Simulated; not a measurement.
Calculated with an electronic-structure code: Ca3BN3, settings compared

Input:

```yaml
crystal:
  lattice:
    - [3.552857, 0.0, 0.0]
    - [0.0, 3.552857, 0.0]
    - [0.0, 0.0, 8.2216]
  atoms:
    - { symbol: "N", position: [0.0, 0.0, 0.3354] }
    - { symbol: "N", position: [0.0, 0.0, 0.6646] }
    - { symbol: Ca, position: [0.5, 0.5, 0.2778] }
    - { symbol: Ca, position: [0.5, 0.5, 0.7222] }
    - { symbol: "N", position: [0.5, 0.5, 0.0] }
    - { symbol: Ca, position: [0.0, 0.0, 0.0] }
    - { symbol: B, position: [0.0, 0.0, 0.5] }
  symmetry: { tolerance: 0.0003 }
kpoints:
  mp_grid: { grid: [5, 5, 3], shift: [0, 0, 0] }
magnetization:
  spin_polarized: false
scf:
  occupations: { method: fermi_dirac }
hamiltonian:
  pseudopotentials: { kind: paw }
  xc: pbe
basis:
  ecutwfc: 420
output:
  forces: true
  stress: true
  eigenvalues: true
  write_density: true
  write_potential: true
  elf: true
  volumetric_format: npy
```

Launch command:

```bash
dft run input.yaml --threads 1 --pin off --max-ram 2560MiB --backend cpu --events-out ev --progress --plain --runs-dir out
```

Origin of the cell: a database entry, scaled a little.

The smearing width isn't typed, so it takes its default of 0.1 eV.

Output of this run (shortened):

```
SCF iter   1: F=—  HF=-6766.002387 eV  Δρ=2.41e-3  dr2=4.28e-3
SCF iter   2: F=—  HF=-6766.003179 eV  Δρ=1.16e-3  dr2=6.42e-4
SCF iter   3: F=—  HF=-6766.003453 eV  Δρ=3.06e-4  dr2=8.05e-5
SCF iter   4: F=—  HF=-6766.003407 eV  Δρ=1.57e-4  dr2=3.64e-5
SCF iter   5: F=—  HF=-6766.003403 eV  Δρ=4.60e-5  dr2=1.53e-6
SCF iter   6: F=—  HF=-6766.003403 eV  Δρ=2.17e-5  dr2=4.48e-7
SCF iter   7: F=-6766.003403 eV  HF=-6766.003403 eV  Δρ=4.16e-6  dr2=2.05e-8
SCF 1 converged in 7 iterations: F = -6766.003403 eV  dr2 = 2.05e-8
SCF converged after 7 iterations
Free energy (F): -6766.003403 eV
Harris-Foulkes:  -6766.003403 eV  (|F-HF|=3.37e-9)
Internal energy: -6765.999721 eV  (E = F + TS)
E sigma→0 (E₀):  -6766.001562 eV
Entropy (-TS):   -0.003683 eV (-0.526 meV/atom)
Fermi energy:    9.011010 eV
--- Per-component energies (eV) ---
  E_band       = -348.693529
  E_kinetic    = 1277.947303
  E_local      = -2652.404030  (includes V_loc(G=0)·N_el)
  E_nonlocal   = 340.888555
  E_hartree    = 861.430337
  E_xc         = -627.347822
  E_vxc        = -784.892539  (∫ρ·V_xc dr)
  E_paw        = -3035.139538  (= ΣΔE_a)
  E_vpaw       = -253.094827  (= ΣTr[D̂ρ^β])
  E_aug_tail   = 0.000263  (compensation charges beyond the density's cutoff)
  E_ewald      = -2931.374790
  E_smearing   = -0.003683  (= −TS)
  Σ components = -6766.003403   (vs F -6766.003403, Δ=0.00e0)
--- Forces (eV/Å), atoms counted from 1 ---
  atom   1  N      0.000000     0.000000    -0.052578
  atom   2  N      0.000000     0.000000     0.052578
  atom   3  Ca     0.000000     0.000000    -0.156989
  atom   4  Ca     0.000000     0.000000     0.156989
  atom   5  N      0.000000     0.000000     0.000000
  atom   6  Ca    -0.000000    -0.000000     0.000000
  atom   7  B      0.000000     0.000000     0.000000
  max |Σ_I F_I| component: 2.78e-17 eV/Å
--- Stress (GPa, compression-positive) ---
        0.395845       0.000000       0.000000
        0.000000       0.395845       0.000000
        0.000000       0.000000      -0.806423
  P = ⅓ Tr σ = -0.0049 GPa (-0.049 kbar)
```

The same input was run again with these changes:

1. `scf.occupations.method` fermi_dirac → tetrahedron
2. `accuracy` default → high
3. `hamiltonian.xc` pbe → revpbe; `accuracy` default → high; `scf.eigensolver.kind` default → davidson
4. `scf.occupations` { method: fermi_dirac } → { method: fermi_dirac, width: 1.0 }; `scf.max_iter` default → 60

| run | end | SCF iterations | P (GPa) | max force component (eV/Å) | moment (μB) | ΔE(σ→0) (meV/atom) |
| --- | --- | --- | --- | --- | --- | --- |
| base | converged | 7 | 0.00 | 0.157 | – | 0 |
| 1 | converged | 7 | -0.02 | 0.173 | – | -0.11 |
| 2 | converged | 10 | -0.01 | 0.157 | – | 0.00 |
| 3 | converged | 10 | 2.26 | 0.141 | – | – |
| 4 | converged | 9 | 3.55 | 1.023 | – | 132.66 |

Energies are compared only where functional, datasets, charge and starting cell are the same.

Not properties of the system: run 4 (a smearing of electronvolts).

Caveats of the base run: the k mesh is coarse if the cell is a metal.

Run 1: forces and stress under tetrahedra may miss the slope of the energy.
Run 3: forces of this functional can be a tenth off on datasets made under PBE.
Run 4: wide smearing.

The base run ran for 4 s of wall time on 1 CPU thread(s) of a shared host, from the program's own first density.
